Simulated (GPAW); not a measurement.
The system is TaCuN2.

```
CELL_PARAMETERS angstrom
1.56800 0.90529 5.81267
-1.56800 0.90529 5.81267
0.00000 -1.81057 5.81267
ATOMIC_POSITIONS crystal
Ta 0.50000 0.50000 0.50000
Cu 0.00000 0.00000 0.00000
N 0.88100 0.88100 0.88100
N 0.11900 0.11900 0.11900
```

Base run:

| Property | Result |
| --- | --- |
| Program | GPAW 26.7.0 |
| Functional | PBEsol |
| Potentials or basis | PAW data sets generated in the run's folder for this functional |
| Cutoff | 800 eV |
| Basis | pw |
| k mesh | 10 × 10 × 10 |
| Occupations | fermi-dirac, width 0.05 eV |
| Spin | no spin polarisation |

Its results: band gap on the k mesh 0.95 eV, indirect (least direct gap 1.38 eV); pressure 17.8 GPa; largest force 6.393 eV/Å.

Task: The run is repeated on the same cell with these changes: k mesh from 10 × 10 × 10 to 7 × 7 × 7. What comes out?

Result: Band gap on the k mesh 1.02 eV, indirect (least direct gap 1.48 eV); pressure 17.8 GPa; largest force 6.392 eV/Å.

Caveats: spin-orbit coupling is left out, which moves the levels of the heavy elements; forces of over 1 eV/Å show positions far from the minimum, so gaps and moduli don't describe the material at rest; so large a pressure means that the cell lies far from this level's equilibrium, or that cutoff or potentials fall short (some runs); the mesh misses the band edges, which the band path finds closer together (some runs).

Not every run made on this cell is shown here.

Wall-clock times with 4 atoms in the input: PBEsol single point, 2.3 min on 4 MPI ranks of Arm Neoverse V2; PBEsol band structure, 5.8 min on one thread of Intel Xeon Platinum 8375C (Ice Lake). Each time covers all that its run computed. The hosts were shared with other jobs, which can slow a run.
